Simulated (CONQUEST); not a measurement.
The system is BN.

```xyz
4
Lattice="2.5640 0.0000 0.0000 0.0000 2.5640 0.0000 0.0000 0.0000 3.6260" Properties=species:S:1:pos:R:3 pbc="T T T"
N     0.0000    1.2820    2.7195
N     1.2820    0.0000    0.9065
B     0.0000    0.0000    0.0000
B     1.2820    1.2820    1.8130
```

The cell is a database's computed one.

| Property | Result |
| --- | --- |
| Program | CONQUEST 1.3 |
| Task | single point |
| Functional | PBE |
| Potentials or basis | PseudoDojo NC PBE, DZP, grid cutoff 150 Ha |
| k mesh | 10 × 10 × 7 |
| Occupations | fermi-dirac, width 0.05 eV |
| Spin | no spin polarisation |

On this cell: pressure 0.6 GPa; largest force zero by symmetry; band gap on the k mesh 4.53 eV.

The same run follows on a disturbed copy (atoms moved at random, drawn with an rms of 0.05 Å):

```xyz
4
Lattice="2.5640 0.0000 0.0000 0.0000 2.5640 0.0000 0.0000 0.0000 3.6260" Properties=species:S:1:pos:R:3 pbc="T T T"
N     1.2638    0.0090    0.9579
N     2.5458    1.2910    2.7709
B     0.0056    2.5097    0.0019
B     1.2876    1.2277    1.8149
```

Q: What changes?

A: The energy moves by +46.9 meV/atom; pressure 3.3 GPa; largest force 2.353 eV/Å; band gap on the k mesh 3.89 eV.

Forces in eV/Å, atoms in the order of the input:
```
N    0.437 -1.846 -1.379
N    0.437 -1.846 -1.379
B   -0.460  1.850  1.379
B   -0.460  1.850  1.379
```

Caveats: the box holds several primitive cells, so bands are folded and the points are those of the box's own zone; an odd mesh through Γ misses points on the zone boundary, where band edges often lie; the basis of atomic orbitals isn't converged, which shifts pressures, moduli and gaps; the run breaks the cell's symmetry a little (some runs).

Time and hardware: of two timed runs behind this (PBE single point), the shorter needed 2 min of wall time and the longer 2.1 min, on one thread of Intel Xeon 6975P-C (Granite Rapids). Launch command: `Conquest`. The hosts were shared, so the times are rough.
